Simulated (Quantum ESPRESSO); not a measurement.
A run of Quantum ESPRESSO 7.5 is set up as follows.

The input pw.in:

```
&CONTROL
  calculation = 'scf'
  prefix = 'pwscf'
  outdir = './tmp'
  pseudo_dir = './pseudo'
  tprnfor = .true.
  tstress = .true.
  disk_io = 'nowf'
/
&SYSTEM
  ibrav = 0
  nat = 5
  ntyp = 3
  ecutwfc = 60
  ecutrho = 440
  nbnd = 34
  occupations = 'smearing'
  smearing = 'fd'
  degauss = 0.00367493
/
&ELECTRONS
  conv_thr = 1d-09
  electron_maxstep = 120
  mixing_beta = 0.5
/
ATOMIC_SPECIES
In   114.8180 In.pbe-dn-rrkjus_psl.0.2.2.UPF
Sc    44.9559 Sc_ONCV_PBE-1.0.oncvpsp.upf
C     12.0110 C.pbe-n-kjpaw_psl.1.0.0.UPF
CELL_PARAMETERS angstrom
   4.5506203700    0.0000000000    0.0000000000
   0.0000000000    4.5506203700    0.0000000000
   0.0000000000    0.0000000000    4.5506203700
ATOMIC_POSITIONS crystal
In     0.0026810000   -0.0022370000    0.0057100000
Sc     0.4948720000    0.4947790000   -0.0120320000
Sc     0.0030100000    0.5142560000    0.4964320000
Sc     0.5030530000   -0.0064410000    0.4908610000
C      0.4855590000    0.4943670000    0.5020400000
K_POINTS automatic
6 6 6 0 0 0
```

Potentials or basis: SSSP 1.3 efficiency PBE.

Command:

```console
$ OMP_NUM_THREADS=1 pw.x -in pw.in > pw.out
```

(1) What does it give for the pressure?

(2) Predict the band gap on the k mesh.

Results:

(1) 0.5 GPa.

(2) none (metal or under the smearing width).

Cost: the PBE single point behind this (5 atoms in its input) needed 10 min of wall time on one thread of Arm Neoverse V1. The host was shared with other jobs.
